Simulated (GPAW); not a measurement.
# Ge: relaxation of cell and atoms with PBE

The system is Ge.

```xyz
2
Lattice="-2.5745 2.5745 1.3974 2.5745 -2.5745 1.3974 2.5745 2.5745 -1.3974" Properties=species:S:1:pos:R:3 pbc="T T T"
Ge    0.0000    0.0000    1.3974
Ge    2.5745    0.0000    0.6987
```

This isn't the form of Ge at room conditions, which is diamond.

```
Program             : GPAW 26.7.0
Task                : relaxation of cell and atoms
Functional          : PBE
Potentials or basis : GPAW PAW data sets (gpaw-data 1.2.1)
Cutoff              : 600 eV
Basis               : pw
k mesh              : 11 × 11 × 11
Occupations         : fermi-dirac, width 0.05 eV
Spin                : no spin polarisation
Maxiter             : 150
Optimizer           : BFGS
Fmax                : 0.02 eV/Å
Max steps           : 60
Convergence         : density=1e-05 forces=0.0001
```

* Relaxed volume: 19.30 Å³/atom
* Relaxed cell: a = 3.956 Å, b = 3.956 Å, c = 3.956 Å, α = 97.33°, β = 97.33°, γ = 138.14°
* Space group after relaxing (to 0.05 Å): I4_1/amd (No. 141)
* Energy gained by relaxing: 7.3 meV/atom
* Ionic steps: 6
* Pressure after relaxing: -0.1 GPa
* Band gap on the k mesh: none (metal or under the smearing width)

Stress tensor (GPa, compression positive):
```
-0.03  0.00  0.00
 0.00 -0.03  0.00
 0.00  0.00 -0.15
```

The path:
```
step  energy change (eV)  largest force (eV/Å)  pressure (GPa)  volume (Å³)
   1              0.0000                0.0000            3.05        37.05
   2             -0.0049                0.0000            2.43        37.33
   3             -0.0144                0.0000            0.09        38.51
   4             -0.0144                0.0000            0.00        38.56
   5             -0.0145                0.0000           -0.03        38.57
   6             -0.0145                0.0000           -0.07        38.60
```

Final structure:
```
Ge
1.0
    -2.61286    2.61286    1.41342
     2.61286   -2.61286    1.41342
     2.61286    2.61286   -1.41342
Ge
2
Direct
  0.50000 0.50000 0.00000
  0.25000 0.75000 0.50000
```

Levels at points of the mesh, in eV from the Fermi level:
```tsv
k point	band 1	band 2	band 3	band 4	band 5	band 6	band 7
(0.00, 0.00, 0.00)	-12.96	-4.24	-2.24	-2.24	3.34	7.32	7.32
```

Wall time 2.8 min on 1 thread of Arm Neoverse V1 (shared host), peak memory 0.3 GiB.

Caveat: the real-space grid changes only in steps as the cell moves.
